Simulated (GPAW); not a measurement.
Input of a GPAW 26.7.0 run:

Contents of run.py:

```python
from ase import Atoms
from ase.eos import EquationOfState
from ase.io import Trajectory
from ase.units import GPa
from gpaw import GPAW, PW

atoms = Atoms(['Bi', 'Bi', 'Cl', 'Cl', 'O', 'O'],
              cell=[[3.88551, 0.0, 0.0],
                    [0.0, 3.88551, 0.0],
                    [0.0, 0.0, 7.3489]],
              scaled_positions=[[0.0, 0.5, 0.67096],
                                [0.5, 0.0, 0.32904],
                                [0.5, 0.0, 0.8528],
                                [0.0, 0.5, 0.1472],
                                [0.5, 0.5, 0.5],
                                [0.0, 0.0, 0.5]],
              pbc=True)

traj = Trajectory('eos.traj', 'w')
volumes, energies = [], []
for x in [0.94, 0.96, 0.98, 1.0, 1.02, 1.04, 1.06]:
    a = atoms.copy()
    a.set_cell(atoms.cell * x**(1 / 3), scale_atoms=True)
    calc = GPAW(mode=PW(800),
                xc='LDA',
                kpts={'size': (5, 5, 3), 'gamma': True},
                occupations={'name': 'fermi-dirac', 'width': 0.05},
                nbands=45,
                convergence={'density': 1e-05, 'energy': 1e-05},
                maxiter=150,
                txt=f'eos-{x:.2f}.txt')
    a.calc = calc
    energies.append(a.get_potential_energy(force_consistent=True))
    volumes.append(a.get_volume())
    p = -a.get_stress()[:3].mean() / GPa
    calc.write(f'eos-{x:.2f}.gpw')
    traj.write(a)
    print(f'{x:.2f} {volumes[-1]:10.4f} A^3 {energies[-1]:14.6f} eV {p:9.3f} GPa', flush=True)

v0, e0, B = EquationOfState(volumes, energies, eos='birchmurnaghan').fit()
print(f'V0 = {v0:.4f} A^3, E0 = {e0:.6f} eV, B0 = {B / GPa:.2f} GPa')
```

Potentials or basis: the program's PAW data sets (release 1.2.1) made for this functional, pw.

The run is started by

```console
$ OMP_NUM_THREADS=1 python run.py
```

Q: Estimate the bulk modulus at fixed shape and positions.

A: 109 GPa.

Q: Estimate the equilibrium volume.

A: 17.88 Å³/atom.

Q: Predict the pressure derivative of the bulk modulus.

A: 4.5.

Energy against volume, from the lowest point:
| volume (Å³/atom) | energy (meV/atom) |
| --- | --- |
| 17.382 | 4.60 |
| 17.752 | 0.00 |
| 18.121 | 0.82 |
| 18.491 | 6.49 |
| 18.861 | 16.50 |
| 19.231 | 30.36 |
| 19.601 | 47.68 |

Caveat: the cell was scaled at fixed shape and fractional positions, which overstates the stiffness of a crystal with free parameters, most of all of layers and chains.

The cell as given is a measured one (18.49 Å³/atom); LDA puts the equilibrium volume -3.3 % from it, thermal expansion not counted.

Run time: the LDA equation of state behind this (6 atoms in its input) took 6.6 min of wall time on one thread of Arm Neoverse V2. The host was shared with other jobs, which can slow a run.
